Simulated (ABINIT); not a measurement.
# NiTeSe (P3m1) in ABINIT: single point with LDA

Aim: the single point of NiTeSe with LDA.

Program: ABINIT 10.8.3 (patched build). These are calculated values, not measurements. Logs are shortened: lines on timing, memory, paths and dates and some standing lists are left out, and cuts for length are marked. The log counts tension as positive stress, the text compression.

### 1 Starting point

Symmetry: P3m1, No. 156, trigonal system. The conventional cell has a = 3.719 Å, b = 3.719 Å, c = 5.157 Å, α = 90.00°, β = 90.00°, γ = 120.00°. Around Te (site symmetry 3m) lie 3 Ni at 2.54 Å. Se (site symmetry 3m) has 3 Ni at 2.44 Å as nearest neighbours. Ni (site symmetry 3m) is surrounded by 3 Se at 2.44 Å and 3 Te at 2.54 Å.

The cell comes from a database or a generator and needn't be the stable form of this composition.

### 2 Single point, LDA, collinear spin, ferromagnetic start

run.abi

```
# Pseudopotentials
pp_dirpath "./"
pseudos "Te.upf, Se.upf, Ni.upf"

# Structure
acell 3.7194180861 3.7194180862 5.15677357 Angstrom
rprim
     1.0000000000     0.0000000000     0.0000000000
    -0.5000000000     0.8660254038     0.0000000000
     0.0000000000     0.0000000000     1.0000000000
ntypat 3
znucl 52 34 28
natom 3
typat 1 2 3
xred
     0.6666666667     0.3333333333     0.7493096600
     0.3333333333     0.6666666667     0.2378226800
     0.0000000000     0.0000000000     0.0128676500

# Plane-wave basis
ecut 1251.723767 eV

# k points
kptopt 1
ngkpt 6 6 4
nshiftk 1
shiftk 0.0 0.0 0.0

# Exchange and correlation
ixc 7

# Bands and occupations
nband 31
occopt 3
tsmear 0.05 eV

# Spin
nsppol 2
spinat
     0.0000000000     0.0000000000     0.0000000000
     0.0000000000     0.0000000000     0.0000000000
     0.0000000000     0.0000000000     1.0000000000

# SCF cycle
nstep 100
tolvrs 1.0e-10

# Output
iomode 3
prtwf 0
prtden 0
prteig 0
prtebands 0
```

Potentials or basis: PseudoDojo NC SR LDA v0.4.1 standard.

On the command line:

```bash
> mpirun --bind-to none -np 4 abinit run.abi > log 2>&1
```

run.abo:

```text
.Version 10.8.3 of ABINIT
 Symmetries : space group P3 m 1 (#156); Bravais hP (primitive hexag.)
================================================================================
 Values of the parameters that define the memory need of the present run
     intxc =       0    ionmov =       0      iscf =       7    lmnmax =       6
     lnmax =       6     mgfft =      60  mpssoang =       3    mqgrid =    3001
     natom =       3  nloc_mem =       1    nspden =       2   nspinor =       1
    nsppol =       2      nsym =       6    n1xccc =    2501    ntypat =       3
    occopt =       3   xclevel =       1
       mpw =        6241          nfft =      121500          nkpt =          24
================================================================================
================================================================================

--------------------------------------------------------------------------------
------------- Echo of variables that govern the present computation ------------
--------------------------------------------------------------------------------
 -outvars: echo values of preprocessed input variables --------
            acell      7.0286815305E+00  7.0286815307E+00  9.7448897406E+00 Bohr
              amu      1.27600000E+02  7.89600000E+01  5.86900000E+01
             ecut      4.60000000E+01 Hartree
              ixc           7
         kptrlatt        6    0    0      0    6    0      0    0    4
          kptrlen      3.89795590E+01
            natom           3
            nband          31
            ngfft          45      45      60
             nkpt          24
           nspden           2
           nsppol           2
            nstep         100
             nsym           6
           ntypat           3
           occopt           3
           prtden           0
        prtebands           0
           prteig           0
            prtwf           0
            rprim      1.0000000000E+00  0.0000000000E+00  0.0000000000E+00
                      -5.0000000000E-01  8.6602540380E-01  0.0000000000E+00
                       0.0000000000E+00  0.0000000000E+00  1.0000000000E+00
          spgroup         156
           spinat      0.0000000000E+00  0.0000000000E+00  0.0000000000E+00
                       0.0000000000E+00  0.0000000000E+00  0.0000000000E+00
                       0.0000000000E+00  0.0000000000E+00  1.0000000000E+00
           tolvrs      1.00000000E-10
           tsmear      1.83746611E-03 Hartree
            typat      1  2  3
           xangst      1.8597090430E+00  1.0737035167E+00  3.8640202504E+00
                      -3.3333363473E-11  2.1474070333E+00  1.2263977106E+00
                       0.0000000000E+00  0.0000000000E+00  6.6355557428E-02
            xcart      3.5143407652E+00  2.0290055869E+00  7.3019400183E+00
                      -6.2990927820E-11  4.0580111739E+00  2.3175557944E+00
                       0.0000000000E+00  0.0000000000E+00  1.2539383047E-01
             xred      6.6666666667E-01  3.3333333333E-01  7.4930966000E-01
                       3.3333333333E-01  6.6666666667E-01  2.3782268000E-01
                       0.0000000000E+00  0.0000000000E+00  1.2867650000E-02
            znucl       52.00000   34.00000   28.00000

================================================================================

 chkinp: Checking input parameters for consistency.

================================================================================
== DATASET  1 ==================================================================

--- !DatasetInfo
iteration_state: {dtset: 1, }
dimensions: {natom: 3, nkpt: 24, mband: 31, nsppol: 2, nspinor: 1, nspden: 2, mpw: 6241, }
cutoff_energies: {ecut:  46.0, pawecutdg:  -1.0, }
electrons: {nelect:   5.00000000E+01, charge:   0.00000000E+00, occopt:   3.00000000E+00, tsmear:   1.83746611E-03, }
meta: {optdriver: 0, ionmov: 0, optcell: 0, iscf: 7, paral_kgb: 0, }
...

 Exchange-correlation functional for the present dataset will be:
  LDA: Perdew-Wang 92 LSD fit to Ceperley-Alder data - ixc=7
  J.P.Perdew and Y.Wang, PRB 45, 13244 (1992)

 Real(R)+Recip(G) space primitive vectors, cartesian coordinates (Bohr,Bohr^-1):
 R(1)=  7.0286815  0.0000000  0.0000000  G(1)=  0.1422742  0.0821420  0.0000000
 R(2)= -3.5143408  6.0870168  0.0000000  G(2)=  0.0000000  0.1642841  0.0000000
 R(3)=  0.0000000  0.0000000  9.7448897  G(3)=  0.0000000  0.0000000  0.1026179
 Unit cell volume ucvol=  4.1692246E+02 bohr^3
 Angles (23,13,12)=  9.00000000E+01  9.00000000E+01  1.20000000E+02 degrees

 getcut: wavevector=  0.0000  0.0000  0.0000  ngfft=  45  45  60
         ecut(hartree)=     46.000   => boxcut(ratio)=   2.01665

--- Pseudopotential description ------------------------------------------------
- pspini: atom type   1  psp file is ./Te.upf
12 -1012 2 -1 1278                            pspcod,pspxc,lmax,lloc,mmax
     nproj     2     2     2

- pspini: atom type   2  psp file is ./Se.upf
12 -1012 2 -1 1198                            pspcod,pspxc,lmax,lloc,mmax
     nproj     2     2     2

[... 50 lines left out ...]
  sigma(3 3)=  2.14598943E-04  sigma(2 1)=  3.78884454E-13

--- !ResultsGS
iteration_state: {dtset: 1, }
comment   : Summary of ground state results
lattice_vectors:
- [  7.0286815,   0.0000000,   0.0000000, ]
- [ -3.5143408,   6.0870168,   0.0000000, ]
- [  0.0000000,   0.0000000,   9.7448897, ]
lattice_lengths: [   7.02868,    7.02868,    9.74489, ]
lattice_angles: [ 90.000,  90.000, 120.000, ] # degrees, (23, 13, 12)
lattice_volume:   4.1692246E+02
convergence: {deltae: -1.290E-11, res2:  4.691E-11, residm:  6.687E-07, diffor: null, }
etotal    :  -3.93509920E+02
entropy   :   0.00000000E+00
fermie    :   2.42420571E-01
cartesian_stress_tensor: # hartree/bohr^3
- [  1.86272197E-04,   3.78884454E-13,   0.00000000E+00, ]
- [  3.78884454E-13,   1.86272195E-04,   0.00000000E+00, ]
- [  0.00000000E+00,   0.00000000E+00,   2.14598943E-04, ]
pressure_GPa:  -5.7581E+00
xred      :
- [  6.6667E-01,   3.3333E-01,   7.4931E-01, Te]
- [  3.3333E-01,   6.6667E-01,   2.3782E-01, Se]
- [  0.0000E+00,   0.0000E+00,   1.2868E-02, Ni]
cartesian_forces: # hartree/bohr
- [ -8.17267049E-28,   1.41554805E-27,   2.84775444E-03, ]
- [  4.08633524E-28,  -7.07774026E-28,  -4.26034264E-03, ]
- [  4.08633524E-28,  -7.07774026E-28,   1.41258820E-03, ]
force_length_stats: {min:   1.41258820E-03, max:   4.26034264E-03, mean:   2.84022843E-03, }
...

 Integrated electronic and magnetization densities in atomic spheres:
 ------------------------------------------------------------------------------------------------------------
 Radius=ratsph(iatom), smearing ratsm=  0.0000. Diff(up-dn)=approximate z local magnetic moment.
    Atom    Radius    up_density   dn_density  Total(up+dn)  Diff(up-dn)
    1 Te   2.00000     5.964488     5.964488     11.928976    -0.000000
    2 Se   2.00000     6.592592     6.592592     13.185183    -0.000000
    3 Ni   2.00000     8.193688     8.193688     16.387376    -0.000000
 ------------------------------------------------------------------------------------------------------------
  Sum:                20.750768    20.750768     41.501536    -0.000000
 Total magnetization (from the atomic spheres):               -0.000000
 Total magnetization (exact up - dn):                         -0.000000

================================================================================

 ----iterations are completed or convergence reached----

 Mean square residual over all n,k,spin=   81.598E-11; max=  66.872E-08
 reduced coordinates (array xred) for    3 atoms
       0.666666666667      0.333333333333      0.749309660000
       0.333333333333      0.666666666667      0.237822680000
       0.000000000000      0.000000000000      0.012867650000
 rms dE/dt=  1.7267E-02; max dE/dt=  4.1517E-02; dE/dt below (all hartree)
    1       0.000000000000     -0.000000000000     -0.027750917609
    2       0.000000000000      0.000000000000      0.041516704738
    3       0.000000000000      0.000000000000     -0.013765380880

 cartesian coordinates (angstrom) at end:
    1      1.85970904303333     1.07370351666746     3.86402025043369
    2     -0.00000000003333     2.14740703333492     1.22639771057057
    3      0.00000000000000     0.00000000000000     0.06635555742801

 cartesian forces (hartree/bohr) at end:
    1     -0.00000000000000     0.00000000000000     0.00284775443996
    2      0.00000000000000    -0.00000000000000    -0.00426034264389
    3      0.00000000000000    -0.00000000000000     0.00141258820393
 frms,max,avg= 1.7718675E-03 4.2603426E-03   0.000E+00  0.000E+00 -1.390E-08 h/b

 cartesian forces (eV/Angstrom) at end:
    1     -0.00000000000000     0.00000000000000     0.14643742106696
    2      0.00000000000000    -0.00000000000000    -0.21907562705476
    3      0.00000000000000    -0.00000000000000     0.07263820598780
 frms,max,avg= 9.1113091E-02 2.1907563E-01   0.000E+00  0.000E+00 -7.146E-07 e/A
 length scales=  7.028681530477  7.028681530666  9.744889740620 bohr
              =  3.719418086100  3.719418086200  5.156773570000 angstroms
 Fermi (or HOMO) energy (hartree) =   0.24242   Average Vxc (hartree)=  -0.42534
 Magnetization (Bohr magneton)=  2.25589844E-07
 Total spin up =  2.49999999E+01   Total spin down =  2.50000001E+01
 Eigenvalues (hartree) for nkpt=  24  k points, SPIN UP:
 kpt#   1, nband= 31, wtk=  0.00694, kpt=  0.0000  0.0000  0.0000 (reduced coord)
  -3.53612   -2.09666   -2.09666   -2.09485   -1.53153   -1.53098   -1.53098   -1.52926
  -1.52926   -1.12736   -1.12726   -1.12726   -1.12689   -1.12689   -0.29856   -0.17965
   0.01652    0.09756    0.09756    0.16095    0.16095    0.18176    0.24132    0.24132
   0.28534    0.28534    0.30566    0.37963    0.45492    0.50223    0.50223
      occupation numbers for kpt#   1
   1.00000    1.00000    1.00000    1.00000    1.00000    1.00000    1.00000    1.00000
   1.00000    1.00000    1.00000    1.00000    1.00000    1.00000    1.00000    1.00000
   1.00000    1.00000    1.00000    1.00000    1.00000    1.00000    0.64543    0.64543
   0.00000    0.00000    0.00000    0.00000    0.00000    0.00000    0.00000
 prteigrs : prtvol=0 or 1, do not print more k-points.

 Eigenvalues (hartree) for nkpt=  24  k points, SPIN DOWN:
 kpt#   1, nband= 31, wtk=  0.00694, kpt=  0.0000  0.0000  0.0000 (reduced coord)
  -3.53612   -2.09666   -2.09666   -2.09485   -1.53153   -1.53098   -1.53098   -1.52926
  -1.52926   -1.12736   -1.12726   -1.12726   -1.12689   -1.12689   -0.29856   -0.17965
   0.01652    0.09756    0.09756    0.16095    0.16095    0.18176    0.24132    0.24132
   0.28534    0.28534    0.30566    0.37963    0.45492    0.50223    0.50223
      occupation numbers for kpt#   1
   1.00000    1.00000    1.00000    1.00000    1.00000    1.00000    1.00000    1.00000
   1.00000    1.00000    1.00000    1.00000    1.00000    1.00000    1.00000    1.00000
   1.00000    1.00000    1.00000    1.00000    1.00000    1.00000    0.64543    0.64543
   0.00000    0.00000    0.00000    0.00000    0.00000    0.00000    0.00000
 prteigrs : prtvol=0 or 1, do not print more k-points.

--- !EnergyTerms
iteration_state     : {dtset: 1, }
comment             : Components of total free energy in Hartree
kinetic             :  2.14084774220201E+02
hartree             :  1.27958714819577E+02
xc                  : -6.93041639788661E+01
Ewald energy        : -2.15694668790891E+02
psp_core            :  1.00988899012945E+01
local_psp           : -3.53973703516832E+02
non_local_psp       : -1.06679199820078E+02
internal            : -3.93509357165594E+02
'-kT*entropy'       : -5.62999442474772E-04
total_energy        : -3.93509920165037E+02
total_energy_eV     : -1.07079504292360E+04
band_energy         : -4.46835302753770E+01
...

 Cartesian components of stress tensor (hartree/bohr^3)
  sigma(1 1)=  1.86272197E-04  sigma(3 2)=  0.00000000E+00
  sigma(2 2)=  1.86272195E-04  sigma(3 1)=  0.00000000E+00
  sigma(3 3)=  2.14598943E-04  sigma(2 1)=  3.78884454E-13

-Cartesian components of stress tensor (GPa)         [Pressure= -5.7581E+00 GPa]
- sigma(1 1)=  5.48031725E+00  sigma(3 2)=  0.00000000E+00
- sigma(2 2)=  5.48031719E+00  sigma(3 1)=  0.00000000E+00
- sigma(3 3)=  6.31371888E+00  sigma(2 1)=  1.11471655E-08

== END DATASET(S) ==============================================================
================================================================================

 -outvars: echo values of variables after computation  --------
            acell      7.0286815305E+00  7.0286815307E+00  9.7448897406E+00 Bohr
           etotal     -3.9350992017E+02
            fcart     -8.1726704852E-28  1.4155480513E-27  2.8477544400E-03
                       4.0863352426E-28 -7.0777402566E-28 -4.2603426439E-03
                       4.0863352426E-28 -7.0777402566E-28  1.4125882039E-03
            rprim      1.0000000000E+00  0.0000000000E+00  0.0000000000E+00
                      -5.0000000000E-01  8.6602540380E-01  0.0000000000E+00
                       0.0000000000E+00  0.0000000000E+00  1.0000000000E+00
           strten      1.8627219723E-04  1.8627219504E-04  2.1459894279E-04
                       0.0000000000E+00  0.0000000000E+00  3.7888445377E-13
           xangst      1.8597090430E+00  1.0737035167E+00  3.8640202504E+00
                      -3.3333363473E-11  2.1474070333E+00  1.2263977106E+00
                       0.0000000000E+00  0.0000000000E+00  6.6355557428E-02
             xred      6.6666666667E-01  3.3333333333E-01  7.4930966000E-01
                       3.3333333333E-01  6.6666666667E-01  2.3782268000E-01
                       0.0000000000E+00  0.0000000000E+00  1.2867650000E-02
 Calculation completed.
```

Wall time 3.2 min (4 MPI ranks of Arm Neoverse V2, shared host); peak memory 0.56 GiB.

What came out:

| Property | Result |
| --- | --- |
| Free energy | -10707.9504 eV |
| Pressure | -5.8 GPa |
| Largest force | 0.219 eV/Å |
| Band gap on the k mesh | none (metal or under the smearing width) |
| Net moment | 0.00 μB per cell |
| Valence electrons inside the program's atomic spheres | Te 11.93; Se 13.19; Ni 16.39 |

Forces in eV/Å, atoms in the order of the input:
```
Te   0.000  0.000  0.146
Se   0.000  0.000 -0.219
Ni   0.000  0.000  0.073
```

Caveat: small starting moments can end in a higher magnetic state in this program. Spin-orbit coupling is left out, which matters for the levels of Te.
